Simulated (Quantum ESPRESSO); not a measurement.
# BAs (F-43m) in Quantum ESPRESSO: single point with PBEsol

Aim: the single point of BAs with PBEsol.

All numbers are computed with Quantum ESPRESSO 7.5; they aren't measurements. Logs are shortened: lines on timing, memory, paths and dates and some standing lists are left out, and cuts for length are marked.

## 1. The undisturbed crystal

Symmetry: F-43m, No. 216, cubic system. Conventional cell: a = 4.777 Å, b = 4.777 Å, c = 4.777 Å, α = 90.00°, β = 90.00°, γ = 90.00°. Around As (site symmetry -43m) lie 4 B at 2.07 Å. B (site symmetry -43m) has 4 As at 2.07 Å as nearest neighbours.

## 2. Single point, PBEsol (atoms moved at random, drawn with an rms of 0.1 Å)

pw.in

```
&CONTROL
  calculation = 'scf'
  prefix = 'pwscf'
  outdir = './tmp'
  pseudo_dir = './pseudo'
  tprnfor = .true.
  tstress = .true.
  disk_io = 'low'
/
&SYSTEM
  ibrav = 0
  A = 3.37784909
  nat = 2
  ntyp = 2
  ecutwfc = 55
  ecutrho = 440
  nbnd = 9
  input_dft = 'pbesol'
  occupations = 'smearing'
  smearing = 'fd'
  degauss = 0.00367493
/
&ELECTRONS
  conv_thr = 4d-10
  electron_maxstep = 120
  mixing_beta = 0.5
/
ATOMIC_SPECIES
As    74.9216 As.pbe-n-rrkjus_psl.0.2.UPF
B     10.8100 b_pbe_v1.4.uspp.F.UPF
CELL_PARAMETERS alat
   0.0000000000    0.7071067820    0.7071067820
   0.7071067820    0.0000000000    0.7071067820
   0.7071067820    0.7071067820    0.0000000000
ATOMIC_POSITIONS alat
As     1.0644099602    1.0637078032    1.0289428982
B     -0.0021001071    0.0130623836    0.0052474394
K_POINTS automatic
6 6 6 0 0 0
```

scf2.in

```
&CONTROL
  calculation = 'scf'
  prefix = 'pwscf'
  outdir = './tmp'
  pseudo_dir = './pseudo'
  tprnfor = .true.
  tstress = .true.
  disk_io = 'low'
/
&SYSTEM
  ibrav = 0
  A = 3.37784909
  nat = 2
  ntyp = 2
  ecutwfc = 55
  ecutrho = 440
  nbnd = 9
  input_dft = 'pbesol'
  occupations = 'smearing'
  smearing = 'fd'
  degauss = 0.00367493
/
&ELECTRONS
  conv_thr = 1d-11
  electron_maxstep = 120
  mixing_beta = 0.5
  startingpot = 'file'
  startingwfc = 'file'
/
ATOMIC_SPECIES
As    74.9216 As.pbe-n-rrkjus_psl.0.2.UPF
B     10.8100 b_pbe_v1.4.uspp.F.UPF
CELL_PARAMETERS alat
   0.0000000000    0.7071067820    0.7071067820
   0.7071067820    0.0000000000    0.7071067820
   0.7071067820    0.7071067820    0.0000000000
ATOMIC_POSITIONS alat
As     1.0644099602    1.0637078032    1.0289428982
B     -0.0021001071    0.0130623836    0.0052474394
K_POINTS automatic
6 6 6 0 0 0
```

Potentials or basis: SSSP 1.3 efficiency PBE.

On the command line:

```sh
> OMP_NUM_THREADS=1 pw.x -in pw.in > pw.out
> OMP_NUM_THREADS=1 pw.x -in scf2.in > scf2.out
```

pw.out:

```text
This program is part of the open-source Quantum ESPRESSO suite
     for quantum simulation of materials; please cite
         "P. Giannozzi et al., J. Phys.:Condens. Matter 21 395502 (2009);
         "P. Giannozzi et al., J. Phys.:Condens. Matter 29 465901 (2017);
         "P. Giannozzi et al., J. Chem. Phys. 152 154105 (2020);
     in publications or presentations arising from this work. More details at

     IMPORTANT: XC functional enforced from input :
     Exchange-correlation= PBESOL
                           (   1   4  10   8   0   0   0)
     Any further DFT definition will be discarded
     Please, verify this is what you really want

     G-vector sticks info
     --------------------
     sticks:   dense  smooth     PW     G-vecs:    dense   smooth      PW
     Sum        1237     613    199                28763    10081    1807

     Using Slab Decomposition

     bravais-lattice index     =            0
     lattice parameter (alat)  =       6.3832  a.u.
     unit-cell volume          =     183.9087 (a.u.)^3
     number of atoms/cell      =            2
     number of atomic types    =            2
     number of electrons       =         8.00
     number of Kohn-Sham states=            9
     kinetic-energy cutoff     =      55.0000  Ry
     charge density cutoff     =     440.0000  Ry
     scf convergence threshold =      4.0E-10
     mixing beta               =       0.5000
     number of iterations used =            8  plain     mixing
     Exchange-correlation= PBESOL
                           (   1   4  10   8   0   0   0)

     celldm(1)=   6.383210  celldm(2)=   0.000000  celldm(3)=   0.000000
     celldm(4)=   0.000000  celldm(5)=   0.000000  celldm(6)=   0.000000

     crystal axes: (cart. coord. in units of alat)
               a(1) = (   0.000000   0.707107   0.707107 )
               a(2) = (   0.707107   0.000000   0.707107 )
               a(3) = (   0.707107   0.707107   0.000000 )

     reciprocal axes: (cart. coord. in units 2 pi/alat)
               b(1) = ( -0.707107  0.707107  0.707107 )
               b(2) = (  0.707107 -0.707107  0.707107 )
               b(3) = (  0.707107  0.707107 -0.707107 )

     PseudoPot. # 1 for As read from file:
     As.pbe-n-rrkjus_psl.0.2.UPF
     Pseudo is Ultrasoft + core correction, Zval =  5.0
     Generated using "atomic" code by A. Dal Corso  v.5.0.99 svn rev. 10869
     Using radial grid of 1209 points,  4 beta functions with:
                l(1) =   0
                l(2) =   0
                l(3) =   1
                l(4) =   1
     Q(r) pseudized with 0 coefficients

     PseudoPot. # 2 for B  read from file:
     b_pbe_v1.4.uspp.F.UPF
     Pseudo is Ultrasoft + core correction, Zval =  3.0
     Generated by new atomic code, or converted to UPF format
     Using radial grid of  781 points,  4 beta functions with:
                l(1) =   0
                l(2) =   0
                l(3) =   1
                l(4) =   1
     Q(r) pseudized with  8 coefficients,  rinner =    1.100   1.100   1.100

     atomic species   valence    mass     pseudopotential
     As                5.00    74.92160     As( 1.00)
     B                 3.00    10.81000     B ( 1.00)

     No symmetry found

   Cartesian axes

     site n.     atom                  positions (alat units)
         1        As     tau(   1) = (   1.0644100   1.0637078   1.0289429  )
         2        B      tau(   2) = (  -0.0021001   0.0130624   0.0052474  )

     number of k points=   112  Fermi-Dirac smearing, width (Ry)=  0.0037

     Number of k-points >= 100: set verbosity='high' to print them.

     Dense  grid:    28763 G-vectors     FFT dimensions: (  45,  45,  45)

     Smooth grid:    10081 G-vectors     FFT dimensions: (  32,  32,  32)

     Initial potential from superposition of free atoms

     starting charge       7.9995, renormalised to       8.0000
     Starting wfcs are    8 randomized atomic wfcs +    1 random wfcs

     Self-consistent Calculation

     iteration #  1     ecut=    55.00 Ry     beta= 0.50
     Davidson diagonalization with overlap
     ethr =  1.00E-02,  avg # of iterations =  4.9

     total energy              =     -24.43734991 Ry
     estimated scf accuracy    <       0.14786407 Ry

     iteration #  2     ecut=    55.00 Ry     beta= 0.50
     Davidson diagonalization with overlap
     ethr =  1.85E-03,  avg # of iterations =  1.1

     total energy              =     -24.46488774 Ry
     estimated scf accuracy    <       0.01033873 Ry

     iteration #  3     ecut=    55.00 Ry     beta= 0.50
     Davidson diagonalization with overlap
     ethr =  1.29E-04,  avg # of iterations =  2.2

     total energy              =     -24.46551943 Ry
     estimated scf accuracy    <       0.00159762 Ry

     iteration #  4     ecut=    55.00 Ry     beta= 0.50
     Davidson diagonalization with overlap
     ethr =  2.00E-05,  avg # of iterations =  1.8

     total energy              =     -24.46561279 Ry
     estimated scf accuracy    <       0.00002535 Ry

     iteration #  5     ecut=    55.00 Ry     beta= 0.50
     Davidson diagonalization with overlap
     ethr =  3.17E-07,  avg # of iterations =  3.2

     total energy              =     -24.46562052 Ry
     estimated scf accuracy    <       0.00000472 Ry

     iteration #  6     ecut=    55.00 Ry     beta= 0.50
     Davidson diagonalization with overlap
     ethr =  5.90E-08,  avg # of iterations =  1.1

     total energy              =     -24.46562121 Ry
     estimated scf accuracy    <       0.00000004 Ry

     iteration #  7     ecut=    55.00 Ry     beta= 0.50
     Davidson diagonalization with overlap
     ethr =  4.81E-10,  avg # of iterations =  2.9

     total energy              =     -24.46562124 Ry
     estimated scf accuracy    <          4.4E-09 Ry

     iteration #  8     ecut=    55.00 Ry     beta= 0.50
     Davidson diagonalization with overlap
     ethr =  5.44E-11,  avg # of iterations =  1.2

     total energy              =     -24.46562124 Ry
     estimated scf accuracy    <          6.1E-10 Ry

     iteration #  9     ecut=    55.00 Ry     beta= 0.50
     Davidson diagonalization with overlap
     ethr =  7.64E-12,  avg # of iterations =  1.9

     End of self-consistent calculation

     Number of k-points >= 100: set verbosity='high' to print the bands.

     the Fermi energy is     9.4672 ev

!    total energy              =     -24.46562124 Ry
     estimated scf accuracy    <          6.4E-12 Ry
     smearing contrib. (-TS)   =      -0.00006581 Ry
     internal energy E=F+TS    =     -24.46555543 Ry

     The total energy is F=E-TS. E is the sum of the following terms:
     one-electron contribution =       6.33300808 Ry
     hartree contribution      =       1.21707094 Ry
     xc contribution           =     -12.10378230 Ry
     ewald contribution        =     -19.91185215 Ry

     convergence has been achieved in   9 iterations

     Forces acting on atoms (cartesian axes, Ry/au):

     atom    1 type  1   force =    -0.02124957    0.02702967    0.08041974
     atom    2 type  2   force =     0.02124957   -0.02702967   -0.08041974

     Total force =     0.123689     Total SCF correction =     0.000000

     Computing stress (Cartesian axis) and pressure

          total   stress  (Ry/bohr**3)                   (kbar)     P=       13.63
   0.00012679  -0.00040092  -0.00013220           18.65      -58.98      -19.45
  -0.00040092   0.00012230   0.00010799          -58.98       17.99       15.89
  -0.00013220   0.00010799   0.00002880          -19.45       15.89        4.24

=------------------------------------------------------------------------------=
   JOB DONE.
=------------------------------------------------------------------------------=
```

It took 17 s on 1 thread of AMD EPYC 7R43 (Zen 3), shared host; peak memory 0.08 GiB.

Results:

* Free energy: -332.8717 eV
* Pressure: 1.4 GPa
* Largest force: 2.249 eV/Å
* Band gap on the k mesh: 0.03 eV, indirect (least direct gap 1.72 eV)

Forces in eV/Å, atoms in the order of the input:
```
As  -0.546  0.695  2.068
B    0.546 -0.695 -2.068
```

Caveat: the potentials were made for another functional, which shifts forces and pressure. A k mesh can miss the band edges.
